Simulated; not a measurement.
# SiO2: pressure against volume

SiO2, P3_221, a = 4.924 Å, c = 5.418 Å. The program: r2SCAN, PAW, 500 eV, Γ-centred 6×6×4 mesh on 9 atoms, Gaussian smearing 0.02 eV; no spin polarisation. Shape and atoms are relaxed at each volume; pressure is positive in compression.

```tsv
V (Å³/atom)	P (GPa)
11.122	6.82
11.501	4.58
11.880	2.73
12.259	1.20
12.638	0.00
13.017	-1.08
13.397	-1.93
13.902	?
```

Problem. Take V0 = 12.638 Å³/atom, fit the third-order Birch–Murnaghan form to the other rows, and predict the missing pressure.

Solution. With the Eulerian strain f = ½[(V0/V)^(2/3) − 1] and y = P/[3f(1 + 2f)^(5/2)], the form is the line y = B0 + 1.5 B0 (B0′ − 4) f. Rows (f, y): 0.04446, 41.3; 0.03243, 40.2; 0.02105, 39.0; 0.01025, 37.1; -0.00975, 38.8; -0.01907, 37.2. Means f = 0.01323, y = 38.933; Σ(Δf)² = 0.002985, ΣΔfΔy = 0.1633; the slope is their ratio. y = 38.21 + 54.69 f GPa, so B0 = 38.2 GPa and B0′ = 4 + 2 × (54.69)/(3 × 38.21) = 4.95. At V = 13.902, f = -0.03079, y = 36.53 and P = -2.88 GPa. The run gave -2.86 GPa, so the fit is 0.02 GPa too low, within the rms miss on the fitted rows (0.05 GPa). The form still works here, 22 % of the fitted range beyond its end. With a term in f² added B0′ becomes 4.39, so this figure hangs on the form.

Wall-clock times with 9 atoms in the input, where recorded: r2SCAN cell relaxation, 37 s; r2SCAN fixed-volume relaxation (7 runs), 35 to 71 s each. They ran on 2 threads of Intel Xeon Platinum 8488C (Sapphire Rapids). This isn't a like-for-like benchmark. The hosts were shared, and the program was a development build.
